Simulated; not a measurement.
Predict the output of the script below (Python API).

`robust_inpd.py`:
```python
"""Stop the SCF of InPd from a callback once the residual is small."""

import dft as az


def main() -> None:
    system = (
        az.Lattice.of([3.271885, 0.0, 0.0], [0.0, 3.271885, 0.0], [0.0, 0.0, 3.271885])
        .atom("In", [0.0, 0.0, 0.0])
        .atom("Pd", [0.5, 0.5, 0.5])
    )

    calculation = (
        system.calculation()
        .functional("LDA")
        .basis(550)
        .kpoints(8)
        .occupations("Marzari-Vanderbilt")
    )

    token = az.CancelToken()


    def watch(event):
        if event["event"] == "scf_iter":
            row = event["data"]
            print(f"iteration {row['iter']:2d}  Harris-Foulkes {row['harris_foulkes_ev']:.5f} eV  residual {row['dr2_ev']:.2e} eV")
            if row["dr2_ev"] < 1e-3:
                token.cancel()


    try:
        calculation.session().plan().execute(on_event=watch, cancel=token)
        print("finished before the stop was seen")
    except az.CancelledError:
        print("stopped by the token")


if __name__ == "__main__":
    main()
```

```console
$ python robust_inpd.py
iteration  1  Harris-Foulkes -12302.79766 eV  residual 3.65e-02 eV
iteration  2  Harris-Foulkes -12302.78862 eV  residual 1.65e-03 eV
iteration  3  Harris-Foulkes -12302.78823 eV  residual 2.36e-04 eV
stopped by the token
```

Total energies depend on the potentials; only differences at equal settings carry meaning. A total without «per atom» is that of the cell as typed. This cell is a computed structure, which may not be the phase found in nature. Hardware and time: 1.5 s on 1 thread of Arm Neoverse V1, with other jobs on the host, peak memory 0.35 GiB.

(Lines on the test bed's own set-up are left out of the output.)
